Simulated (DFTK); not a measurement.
Crystal: ZrS2.

```
CELL_PARAMETERS angstrom
3.69138 0.00000 0.00000
-1.84569 3.19683 0.00000
0.00000 0.00000 6.04108
ATOMIC_POSITIONS crystal
Zr 0.00000 0.00000 0.00000
S 0.33333 0.66667 0.23791
S 0.66667 0.33333 0.76209
```

The cell is a database's computed one.

- Program: DFTK 0.8.2
- Task: single point
- Functional: PBEsol
- Potentials or basis: dojo.nc.sr.pbesol.v0_4_1.standard.upf (PBEsol)
- Cutoff: 898 eV
- k mesh: 8 × 8 × 5
- Occupations: fermi-dirac, width 0.05 eV
- Spin: no spin polarisation

On this cell: pressure -2.5 GPa; largest force 0.143 eV/Å; band gap on the k mesh 0.98 eV, indirect (least direct gap 1.58 eV).

The same run follows on a disturbed copy (atoms moved at random, drawn with an rms of 0.05 Å):

```
Zr S
1.0
     3.69138    0.00000    0.00000
    -1.84569    3.19683    0.00000
     0.00000    0.00000    6.04108
Zr S
1 2
Direct
  0.00233 0.00147 0.00065
  0.32714 0.66818 0.24361
  0.67227 0.34663 0.75504
```

Question: What does the disturbed cell give?

Answer: The energy moves by +10.3 meV/atom; pressure -4.3 GPa; largest force 0.604 eV/Å; band gap on the k mesh 0.87 eV, indirect (least direct gap 1.54 eV).

Forces in eV/Å, atoms in the order of the input:
```
Zr  -0.041  0.043 -0.101
S    0.091  0.094 -0.486
S   -0.050 -0.137  0.586
```

Stress tensor (GPa, compression positive):
```
-4.77 -0.14  0.46
-0.14 -4.38  0.76
 0.46  0.76 -3.87
```

Caveats: an odd mesh through Γ misses points on the zone boundary, where band edges often lie; this functional lacks dispersion, which binds the layers, so the pressure and a relaxed spacing across them are unreliable (some runs).

Timing: of two timed runs behind this (PBEsol single point; inputs of 3 atoms), the shorter took 2.5 min of wall time and the longer 14 min, on one thread of Intel Xeon 6975P-C (Granite Rapids). Launch command: `julia --threads=1 run.jl`. The hosts were shared with other jobs, which can slow a run.
